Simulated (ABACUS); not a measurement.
The system is ZrS.

```xyz
2
Lattice="0.0000 2.6250 2.6250 2.6250 0.0000 2.6250 2.6250 2.6250 0.0000" Properties=species:S:1:pos:R:3 pbc="T T T"
Zr    0.0000    0.0000    0.0000
S     2.6250    2.6250    2.6250
```

| Property | Result |
| --- | --- |
| Program | ABACUS 3.10.1 |
| Task | single point |
| Functional | PBE |
| Potentials or basis | PseudoDojo NC SR 0.4.1 PBE standard |
| Cutoff | 898 eV |
| Density cutoff | 3592 eV |
| Basis | plane waves |
| k mesh | 9 × 9 × 9 |
| Occupations | fermi-dirac, width 0.05 eV |
| Spin | no spin polarisation |

On this cell: pressure -1.6 GPa; largest force zero by symmetry; band gap on the k mesh none (metal or under the smearing width).

The same run follows on a disturbed copy (atoms moved at random, drawn with an rms of 0.05 Å):

```
CELL_PARAMETERS angstrom
0.00000 2.62500 2.62500
2.62500 0.00000 2.62500
2.62500 2.62500 0.00000
ATOMIC_POSITIONS crystal
Zr 0.00583 0.01484 0.98519
S 0.50220 0.49260 0.49429
```

Q: What does the disturbed cell give?

A: The energy (extrapolated to zero smearing) moves by +2.0 meV/atom; pressure -1.2 GPa; largest force 0.362 eV/Å; band gap on the k mesh none (metal or under the smearing width).

Forces in eV/Å, atoms in the order of the input:
```
Zr  -0.155  0.063 -0.321
S    0.155 -0.063  0.321
```

Stress tensor (GPa, compression positive):
```
-1.40  0.03 -0.13
 0.03 -1.63  0.05
-0.13  0.05 -0.60
```

Cost: of two timed runs behind this (PBE single point; inputs of 2 atoms), the shorter needed 7.9 s of wall time and the longer 40 s, on 4 MPI ranks of Intel Xeon 6975P-C (Granite Rapids). Launch command: `OMP_NUM_THREADS=1 mpirun -np 4 abacus > log`. The hosts were shared with other jobs.
